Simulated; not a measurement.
Epitaxial strain in W$_{3}$N$_{4}$: moduli and critical thickness

The calculation used DFT PBE, scalar-relativistic, plane waves, PAW. Settings: 420 eV cutoff, 8×8×8 k-mesh, Gaussian smearing of 0.10 eV, no spin polarisation.

Reference structure (relaxed):

```
W N
1.0
     4.21614    0.00000    0.00000
     0.00000    4.21614    0.00000
     0.00000    0.00000    4.21614
W N
3 4
Direct
  0.50000 0.50000 0.00000
  0.00000 0.50000 0.50000
  0.50000 0.00000 0.50000
  0.50000 0.50000 0.50000
  0.50000 0.00000 0.00000
  0.00000 0.50000 0.00000
  0.00000 0.00000 0.50000
```

The a-b plane is strained alike in both directions, as on a substrate, while c and the atoms relax within the symmetry that the strain leaves. Stress is positive in compression; energies are free energies at the smearing used, per atom. In a metal the modulus and the response of c depend on the k mesh and the smearing, and in simple metals such as Al they can be off by tens of per cent.

Spin–orbit coupling is left out, which can shift energies with elements as heavy as these.

```tsv
strain (%)	c (Å)	σ in plane (GPa)	ΔE (meV/atom)
-2.0	4.2683	16.72	21.10
-1.0	4.2422	7.73	5.00
+0.0	4.2161	0.00	0.00
+1.0	4.1916	-6.83	4.63
+2.0	4.1725	-13.29	18.20
```

Task: Get the biaxial modulus twice, from the stresses and from the energies of the innermost pair.

Result: From stress: M = −Δσ/Δε = (7.73 − (-6.83)) / 0.020 = 728 GPa. Two in-plane directions each store σε/2, so the energy density is Mε²: M = (mean ΔE)/(V ε²) = 4.82 meV / (10.706 Å³ × 0.010²) × 0.16022 GPa Å³/meV = 721 GPa. The two agree.

Task: How well does Mε², with M from the stresses, predict the outermost points?

Result: 19.5 meV predicted against 21.1 computed at -2.0 %; 19.5 meV predicted against 18.2 computed at +2.0 %. Compression costs more than stretching, the usual sign of bonds that stiffen as they shorten.

Task: How does c respond, and up to what thickness can a film with 1 % or 2 % misfit stay coherent on a thick substrate?

Result: c answers with ε_c = −0.60 ε. In an isotropic solid that ratio is 2ν/(1 − ν), so ν = r/(2 + r) = 0.23. A film of thickness h stores Mε²h per area, 72.8 mJ/m² per nm at 1 %. The Matthews–Blakeslee balance for pure edge misfit dislocations, h = b/(8πf(1 + ν)) × (ln(h/b) + 1), with b taken as the in-plane vector a = 4.22 Å, solved by iteration, gives 4.6 nm at f = 1 % and 1.6 nm at 2 %. This is an isotropic estimate in which the moduli cancel; the real Burgers vector, glide system, anisotropy and slow kinetics can shift it by a factor of a few, mostly upward.

The cell is a rocksalt lattice with an ordered quarter of the metal sites empty, and its large biaxial modulus fits a network of short, strongly covalent W 5d-N 2p bonds. These bonds run along the cube axes, and symmetry holds every atom in place under this strain. In-plane misfit therefore changes bond lengths directly and cannot be taken up by bond bending or internal shifts. The one soft response left is the change in c, which is moderate and weakens towards the tensile end, in line with the anharmonicity seen in stress and energy.

The high stiffness does not by itself make the coherent film thinner, because it raises the cost of dislocations as well as the stored strain energy. At 2 % misfit the limit is only a few unit cells, where surface and interface energies probably matter as much as bulk elasticity. The rising energy shows resistance to this one deformation, not stability against shear, symmetry-breaking displacements or vacancy disorder.

Wall time of the runs with 7 atoms in the input, where recorded: PBE single point, 2.7 s; PBE cell relaxation (4 runs), 32 to 50 s each. They ran on 2 threads of Intel Xeon Platinum 8259CL (Skylake/Cascade Lake). Launch command: `dft run input.yaml --threads 2 --pin off --max-ram 5120MiB --backend cpu --events-out ev --progress --plain --runs-dir out`. Each time covers all that its run computed. The hosts were shared, and the program was a development build.
